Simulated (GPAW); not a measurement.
# Cu3Sb (Fm-3m) in GPAW: convergence with smearing width (eV)

Aim: find how far smearing width (eV) must go before the results for Cu3Sb settle, at PBE. This setting moves, with any that are tied to it; all else stays.

Everything below comes from runs of GPAW 26.7.0. Logs are shortened: lines on timing, memory, paths and dates and some standing lists are left out, and cuts for length are marked. The log counts tension as positive stress, the text compression.

### Step 1. The crystal as given

The structure is cubic, space group Fm-3m (No. 225). The conventional cell has a = 6.226 Å, b = 6.226 Å, c = 6.226 Å, α = 90.00°, β = 90.00°, γ = 90.00°. Sb (site symmetry m-3m) has 8 Cu at 2.70 Å as nearest neighbours. Cu (site symmetry -43m) has 4 Sb at 2.70 Å and 4 Cu at 2.70 Å as nearest neighbours. Around Cu (site symmetry m-3m) lie 8 Cu at 2.70 Å.

The cell comes from a database or a generator and needn't be the stable form of this composition.

### Step 2. With smearing width (eV) 0.5

The input, run.py:

```python
from ase.dft.bandgap import bandgap
from ase.io import read, write
from ase.units import GPa
from gpaw import GPAW, PW

atoms = read('Cu3Sb.xyz')

calc = GPAW(mode=PW(600),
            xc='PBE',
            kpts={'size': (6, 6, 6), 'gamma': True},
            occupations={'name': 'marzari-vanderbilt', 'width': 0.5},
            nbands=43,
            convergence={'density': 1e-05, 'energy': 1e-05},
            maxiter=100,
            txt='gpaw.txt')
atoms.calc = calc
energy = atoms.get_potential_energy()
forces = atoms.get_forces()
stress = atoms.get_stress()
calc.write('gs.gpw')
write('result.traj', atoms)
print(f'Energy: {energy:.6f} eV')
print('Forces (eV/A):')
print(forces.round(4))
print('Stress (GPa):', (stress / GPa).round(3))
print('Fermi level:', round(calc.get_fermi_level(), 4), 'eV')
print(f'Gap: {bandgap(calc)[0]:.4f} eV, direct: {bandgap(calc, direct=True)[0]:.4f} eV')
```

The input, Cu3Sb.xyz:

```xyz
4
Lattice="0.0000000000 3.1129520000 3.1129520000 3.1129520000 0.0000000000 3.1129520000 3.1129520000 3.1129520000 0.0000000000" Properties=species:S:1:pos:R:3 pbc="T T T"
Sb     0.0000000000      0.0000000000      0.0000000000
Cu     4.6694280000      4.6694280000      4.6694280000
Cu     1.5564760000      1.5564760000      1.5564760000
Cu     3.1129520000      3.1129520000      3.1129520000
```

Potentials or basis: GPAW PAW data sets (gpaw-data 1.2.1), pw.

Launch:

```bash
> OMP_NUM_THREADS=1 python run.py
```

gpaw.txt:

```text
__  _  _
 | _ |_)|_||  |
 |__||  | ||/\| - 26.7.0

Input parameters:
  mode=PW(ecut=600.0),
  convergence={'density': 1e-05, 'energy': 1e-05},
  kpts=MonkhorstPack(size=(6, 6, 6), gamma=True),
  maxiter=100,
  nbands=43,
  occupations=Occupations(name='marzari-vanderbilt', width=0.5),
  xc=XC(name='PBE')

Diagonalizing LCAO Hamiltonian
Converting LCAO to pw mode

                     Cu

                Cu

            Cu

       Sb

Atoms  # Å, Bohr magnetons
|   | symbol |        x |        y |        z |    initial magnetic moments |
|---|--------|----------|----------|----------|-----------------------------|
| 0 |     Sb | 0.000000 | 0.000000 | 0.000000 | ( 0.0000,  0.0000,  0.0000) |
| 1 |     Cu | 4.669428 | 4.669428 | 4.669428 | ( 0.0000,  0.0000,  0.0000) |
| 2 |     Cu | 1.556476 | 1.556476 | 1.556476 | ( 0.0000,  0.0000,  0.0000) |
| 3 |     Cu | 3.112952 | 3.112952 | 3.112952 | ( 0.0000,  0.0000,  0.0000) |

Unit cell  # Å
| periodic |        x |        y |        z |  lengths |    angles |
|----------|----------|----------|----------|----------|-----------|
|      yes | 0.000000 | 3.112952 | 3.112952 | 4.402379 | 60.000000 |
|      yes | 3.112952 | 0.000000 | 3.112952 | 4.402379 | 60.000000 |
|      yes | 3.112952 | 3.112952 | 0.000000 | 4.402379 | 60.000000 |

Number of symmetries: 48
Symmetry operations  # r_c * U_cc + t_c -> r_c
|    | kind |            matrix            |
|----|------|------------------------------|
|  0 |  σ   |  1, 0, 0,  1, 0,-1,  1,-1, 0 |
|  1 |  C2  |  1, 0, 0,  1,-1, 0,  1, 0,-1 |
|  2 |  E   |  1, 0, 0,  0, 1, 0,  0, 0, 1 |
|  3 |  σ   |  1, 0, 0,  0, 0, 1,  0, 1, 0 |
|  4 |  C4  |  1, 0,-1,  1, 0, 0,  1,-1, 0 |
|  5 |  S6  |  1, 0,-1,  1,-1, 0,  1, 0, 0 |
|  6 |  σ   |  1, 0,-1,  0, 1,-1,  0, 0,-1 |
|  7 |  C3  |  1, 0,-1,  0, 0,-1,  0, 1,-1 |
|  8 |  S6  |  1,-1, 0,  1, 0, 0,  1, 0,-1 |
|  9 |  C4  |  1,-1, 0,  1, 0,-1,  1, 0, 0 |
| 10 |  C3  |  1,-1, 0,  0,-1, 1,  0,-1, 0 |
| 11 |  σ   |  1,-1, 0,  0,-1, 0,  0,-1, 1 |
| 12 |  σ   |  0, 1, 0,  1, 0, 0,  0, 0, 1 |
| 13 |  C4  |  0, 1, 0,  0, 1,-1, -1, 1, 0 |
| 14 |  C3  |  0, 1, 0,  0, 0, 1,  1, 0, 0 |
| 15 |  S6  |  0, 1, 0, -1, 1, 0,  0, 1,-1 |
| 16 |  C2  |  0, 1,-1,  1, 0,-1,  0, 0,-1 |
| 17 |  σ   |  0, 1,-1,  0, 1, 0, -1, 1, 0 |
| 18 |  S4  |  0, 1,-1,  0, 0,-1,  1, 0,-1 |
| 19 |  C4  |  0, 1,-1, -1, 1, 0,  0, 1, 0 |
| 20 |  C3  |  0, 0, 1,  1, 0, 0,  0, 1, 0 |
| 21 |  σ   |  0, 0, 1,  0, 1, 0,  1, 0, 0 |
| 22 |  S6  |  0, 0, 1,  0,-1, 1, -1, 0, 1 |
| 23 |  C4  |  0, 0, 1, -1, 0, 1,  0,-1, 1 |
| 24 |  S4  |  0, 0,-1,  1, 0,-1,  0, 1,-1 |
| 25 |  C3  |  0, 0,-1,  0, 1,-1,  1, 0,-1 |
| 26 |  C2  |  0, 0,-1,  0,-1, 0, -1, 0, 0 |
| 27 |  S6  |  0, 0,-1, -1, 0, 0,  0,-1, 0 |
| 28 |  S4  |  0,-1, 1,  1,-1, 0,  0,-1, 0 |
| 29 |  C4  |  0,-1, 1,  0, 0, 1, -1, 0, 1 |
| 30 |  C2  |  0,-1, 1,  0,-1, 0,  1,-1, 0 |
| 31 |  σ   |  0,-1, 1, -1, 0, 1,  0, 0, 1 |
| 32 |  C3  |  0,-1, 0,  1,-1, 0,  0,-1, 1 |
| 33 |  S6  |  0,-1, 0,  0, 0,-1, -1, 0, 0 |
| 34 |  S4  |  0,-1, 0,  0,-1, 1,  1,-1, 0 |
| 35 |  C2  |  0,-1, 0, -1, 0, 0,  0, 0,-1 |
| 36 |  C2  | -1, 1, 0,  0, 1, 0,  0, 1,-1 |
| 37 |  S6  | -1, 1, 0,  0, 1,-1,  0, 1, 0 |
| 38 |  S4  | -1, 1, 0, -1, 0, 1, -1, 0, 0 |
| 39 |  C3  | -1, 1, 0, -1, 0, 0, -1, 0, 1 |
| 40 |  S6  | -1, 0, 1,  0, 0, 1,  0,-1, 1 |
| 41 |  C2  | -1, 0, 1,  0,-1, 1,  0, 0, 1 |
| 42 |  C3  | -1, 0, 1, -1, 1, 0, -1, 0, 0 |
| 43 |  S4  | -1, 0, 1, -1, 0, 0, -1, 1, 0 |
| 44 |  C2  | -1, 0, 0,  0, 0,-1,  0,-1, 0 |
| 45 |  i   | -1, 0, 0,  0,-1, 0,  0, 0,-1 |
| 46 |  σ   | -1, 0, 0, -1, 1, 0, -1, 0, 1 |
[... 66 lines left out ...]
    |   5p |  3.000 |      -4.830 |    1.233 |
    |   4d | 10.000 |     -33.514 |    1.196 |
    |    s |        |      14.396 |    1.154 |
    |    p |        |      22.381 |    1.233 |
    |    d |        |      -6.303 |    1.196 |

    Using partial waves for Sb as LCAO basis

  Cu:
    name:    Copper
    Z:       29.0
    valence: 11
    core:    18
    charge:  0.0  # [|e|]
    compensation charges:
      type: gauss
      rc: 0.33  # [Å]
      lmax: 2
    cutoffs:
      filter: 2.06  # [Å]
      core: 2.43  # [Å]
    projectors
    | kind |    occ | energy [eV] | rcut [Å] |
    |------|--------|-------------|----------|
    |   4s |  1.000 |      -4.609 |    1.164 |
    |   4p |  0.000 |      -0.698 |    1.164 |
    |   3d | 10.000 |      -5.039 |    1.058 |
    |    s |        |      22.603 |    1.164 |
    |    p |        |      26.513 |    1.164 |
    |    d |        |      22.172 |    1.058 |

    Using partial waves for Cu as LCAO basis

Reference energy: -311345.913771  # eV

eigensolver:
  PPCG
  Converge bands: occupied
  niter=2

density mixing:
  MSR1-Mixer
  Pratt-step length: 0.05
  Maximum mixing coefficient: 0.75
  Old densities: 10
  SVD Regularization: 0.005
  Good broyden scale: 1.0
  Trust region scale: 1.0
  Backstep threshold: 4.0
  History deletion threshold: 6.0
  Fourier metric: weight=20.0, sigma=0.015

occupation numbers:
  Marzari-Vanderbilt:
    width: 0.5000  # eV

poisson solver:
  ecut: 4800.0  # eV

xc functional:
  name: PBE with 2 nearest neighbor stencil

convergence criteria:
- Maximum integral of absolute [dens]ity change: 1e-05 electrons / valence electron
- Maximum [total energy] change in last 3 cyles: 1e-05 eV / valence electron
- Maximum integral of absolute [eigenst]ate change: 4e-08 eV^2 / valence electron
maximum number of iterations: 100

SCF iterations
|iter     | |      energy | eigst |  dens |
|---------|-|-------------|-------|-------|
|iter:   1| |  -16.995094 | +0.55 |       |
|iter:   2| |  -16.217594 | -1.38 | -1.09 |
|iter:   3| |  -15.124711 | -1.14 | -1.16 |
|iter:   4| |  -14.773212 | -2.15 | -1.63 |
|iter:   5| |  -14.763525 | -3.21 | -2.03 |
|iter:   6| |  -14.749416 | -3.62 | -2.11 |
|iter:   7| |  -14.748337 | -4.62 | -2.68 |
|iter:   8| |  -14.748319 | -5.65 | -3.39 |
|iter:   9| |  -14.748323c| -6.73 | -3.89 |
|iter:  10| |  -14.748324c| -7.69c| -4.44 |
|iter:  11| |  -14.748324c| -8.07c| -4.79 |
|iter:  12| |  -14.748324c| -8.86c| -5.50c|

Converged in 12 steps
Energy contributions relative to reference atoms: (reference = -311345.913771)

Energy contributions:
  Kinetic:         -24.436044
  Coulomb:          19.075414
  Zero:              0.217072
  External:          0.000000
  Xc:               -9.558790
  Entropy:          -0.045976
  Spinorbit:         0.000000
  ----------------------------
  Free energy:     -14.748324
  Extrapolated:    -14.748324

dipole moment: (-22.418203, -22.418203, -22.418203)  # |e|*Ang

Fermi level: 9.165
Eigenvalues  # (at kpt = [0.000, 0.000, 0.000])
| band index |      eig [eV] | occ [0-2] |
|------------|---------------|-----------|
|          0 |       -20.522 |     2.000 |
|        ... |               |           |
|         14 |         6.136 |     2.000 |
|         15 |         6.136 |     2.000 |
|         16 |         6.136 |     2.000 |
|         17 |         6.195 |     2.000 |
|         18 |         6.195 |     2.000 |
|         19 |         6.442 |     2.000 |
[... 8 lines left out ...]
|         28 |        12.626 |     0.000 |
|         29 |        13.785 |     0.000 |
|        ... |               |           |
|         42 |        31.162 |     0.000 |

No gap
No difference between direct/indirect transitions

Forces  # eV/Ang
|       x |        y |        z |
|---------|----------|----------|
| 0.00000 | -0.00000 | -0.00000 |  # Sb   0
| 0.00000 |  0.00000 |  0.00000 |  # Cu   1
| 0.00000 |  0.00000 |  0.00000 |  # Cu   2
| 0.00000 | -0.00000 | -0.00000 |  # Cu   3

Stress tensor  # eV/Ang^3
|         x |         y |         z |
|-----------|-----------|-----------|
| -0.010045 |  0.000000 |  0.000000 |
|  0.000000 | -0.010045 |  0.000000 |
|  0.000000 |  0.000000 | -0.010045 |

# Writing to gs.gpw (mode='')
```

stdout:

```text
Energy: -14.748324 eV
Forces (eV/A):
[[ 0. -0. -0.]
 [ 0.  0.  0.]
 [ 0.  0.  0.]
 [ 0. -0. -0.]]
Stress (GPa): [-1.609 -1.609 -1.609  0.     0.     0.   ]
Fermi level: 9.1652 eV
Gap: 0.0000 eV, direct: 0.0000 eV
```

Wall time 29 s (1 thread of Arm Neoverse V2, shared host); peak memory 0.19 GiB.

What came out:

| Property | Result |
| --- | --- |
| Free energy | -14.7483 eV |
| Pressure | 1.6 GPa |
| Band gap on the k mesh | none (metal or under the smearing width) |

### Step 3. With smearing width (eV) 0.3

Changes to run.py since step 2:

```diff
@@ -10,3 +10,3 @@
             kpts={'size': (6, 6, 6), 'gamma': True},
-            occupations={'name': 'marzari-vanderbilt', 'width': 0.5},
+            occupations={'name': 'marzari-vanderbilt', 'width': 0.3},
             nbands=43,
```

Cu3Sb.xyz is that of step 2.

Potentials or basis: GPAW PAW data sets (gpaw-data 1.2.1), pw.

Launch:

```bash
> OMP_NUM_THREADS=1 python run.py
```

Run time: 28 s. Hardware: 1 thread of Arm Neoverse V2, shared host; peak memory 0.19 GiB.

Results:

| Item | Value |
| --- | --- |
| Free energy | -14.7322 eV |
| Pressure | 1.8 GPa |
| Band gap on the k mesh | none (metal or under the smearing width) |

### Step 4. With smearing width (eV) 0.2

Changes to run.py since step 3:

```diff
@@ -10,3 +10,3 @@
             kpts={'size': (6, 6, 6), 'gamma': True},
-            occupations={'name': 'marzari-vanderbilt', 'width': 0.3},
+            occupations={'name': 'marzari-vanderbilt', 'width': 0.2},
             nbands=43,
```

Cu3Sb.xyz is that of step 3.

Launch:

```bash
> OMP_NUM_THREADS=1 python run.py
```

It took 28 s on 1 thread of Arm Neoverse V2, shared host; peak memory 0.19 GiB.

It converged, with:

```yaml
Free_energy: -14.7263 eV
Pressure: 1.9 GPa
Band_gap_on_the_k_mesh: none (metal or under the smearing width)
```

### Step 5. With smearing width (eV) 0.15

Changes to run.py since step 4:

```diff
@@ -10,3 +10,3 @@
             kpts={'size': (6, 6, 6), 'gamma': True},
-            occupations={'name': 'marzari-vanderbilt', 'width': 0.2},
+            occupations={'name': 'marzari-vanderbilt', 'width': 0.15},
             nbands=43,
```

Cu3Sb.xyz is that of step 4.

Launch:

```bash
> OMP_NUM_THREADS=1 python run.py
```

It took 28 s on 1 thread of Arm Neoverse V2, shared host; peak memory 0.19 GiB.

It converged, with:

| Property | Result |
| --- | --- |
| Free energy | -14.7245 eV |
| Pressure | 2.0 GPa |
| Band gap on the k mesh | none (metal or under the smearing width) |

### Step 6. With smearing width (eV) 0.1

Changes to run.py since step 5:

```diff
@@ -10,3 +10,3 @@
             kpts={'size': (6, 6, 6), 'gamma': True},
-            occupations={'name': 'marzari-vanderbilt', 'width': 0.15},
+            occupations={'name': 'marzari-vanderbilt', 'width': 0.1},
             nbands=43,
```

Cu3Sb.xyz is that of step 5.

Potentials or basis: GPAW PAW data sets (gpaw-data 1.2.1), pw.

Launch:

```bash
> OMP_NUM_THREADS=1 python run.py
```

It took 28 s on 1 thread of Arm Neoverse V2, shared host; peak memory 0.19 GiB.

The run converged. Its results:

```yaml
Free_energy: -14.7239 eV
Pressure: 2.0 GPa
Band_gap_on_the_k_mesh: none (metal or under the smearing width)
```

### Step 7. With smearing width (eV) 0.05

Changes to run.py since step 6:

```diff
@@ -10,3 +10,3 @@
             kpts={'size': (6, 6, 6), 'gamma': True},
-            occupations={'name': 'marzari-vanderbilt', 'width': 0.1},
+            occupations={'name': 'marzari-vanderbilt', 'width': 0.05},
             nbands=43,
```

Cu3Sb.xyz is that of step 6.

Launch:

```bash
> OMP_NUM_THREADS=1 python run.py
```

Wall time 28 s (1 thread of Arm Neoverse V2, shared host); peak memory 0.19 GiB.

Results (log left out):

| Property | Result |
| --- | --- |
| Free energy | -14.7238 eV |
| Pressure | 2.0 GPa |
| Band gap on the k mesh | none (metal or under the smearing width) |

### Step 8. With smearing width (eV) 0.025

Changes to run.py since step 7:

```diff
@@ -10,3 +10,3 @@
             kpts={'size': (6, 6, 6), 'gamma': True},
-            occupations={'name': 'marzari-vanderbilt', 'width': 0.05},
+            occupations={'name': 'marzari-vanderbilt', 'width': 0.025},
             nbands=43,
```

Cu3Sb.xyz is that of step 7.

Launch:

```bash
> OMP_NUM_THREADS=1 python run.py
```

Wall time 28 s (1 thread of Arm Neoverse V2, shared host); peak memory 0.19 GiB.

It converged, with:

| Quantity | Value |
| --- | --- |
| Free energy | -14.7234 eV |
| Pressure | 1.9 GPa |
| Band gap on the k mesh | none (metal or under the smearing width) |

### Step 9. With smearing width (eV) 0.01

Changes to run.py since step 8:

```diff
@@ -10,3 +10,3 @@
             kpts={'size': (6, 6, 6), 'gamma': True},
-            occupations={'name': 'marzari-vanderbilt', 'width': 0.025},
+            occupations={'name': 'marzari-vanderbilt', 'width': 0.01},
             nbands=43,
```

Cu3Sb.xyz is that of step 8.

Potentials or basis: GPAW PAW data sets (gpaw-data 1.2.1), pw.

Launch:

```bash
> OMP_NUM_THREADS=1 python run.py
```

It took 28 s on 1 thread of Arm Neoverse V2, shared host; peak memory 0.19 GiB.

The run converged. Its results:

```
Free energy            : -14.7234 eV
Pressure               : 1.9 GPa
Band gap on the k mesh : none (metal or under the smearing width)
```

### Step 10. Result

```csv
smearing width (eV),"energy less the tightest run, at zero smearing (meV/atom)",pressure (GPa),SCF cycles,CPU time (s),peak memory (GiB)
0.5,-6.23,1.61,12,29,0.19
0.3,-2.19,1.80,12,28,0.19
0.2,-0.73,1.93,12,28,0.19
0.15,-0.28,1.98,12,28,0.19
0.1,-0.12,2.00,12,28,0.19
0.05,-0.10,1.95,12,28,0.19
0.025,0.00,1.95,12,28,0.19
0.01,0.00,1.95,12,28,0.19
```

Against the tightest run, the energy stays within 1 meV/atom from 0.2 on; the pressure stays within 0.1 GPa from 0.2 on. Narrower smearing needs a denser k mesh, so at a fixed mesh the narrowest width isn't the most accurate. The tightest run that finished is the yardstick and may itself not be fully converged.

Caveats: with these Cu and Au data sets, volumes or pressures lay over 1.5 % or 2 GPa off other programs in two to four cells of ten; this smearing can pin the Fermi level at a band edge.
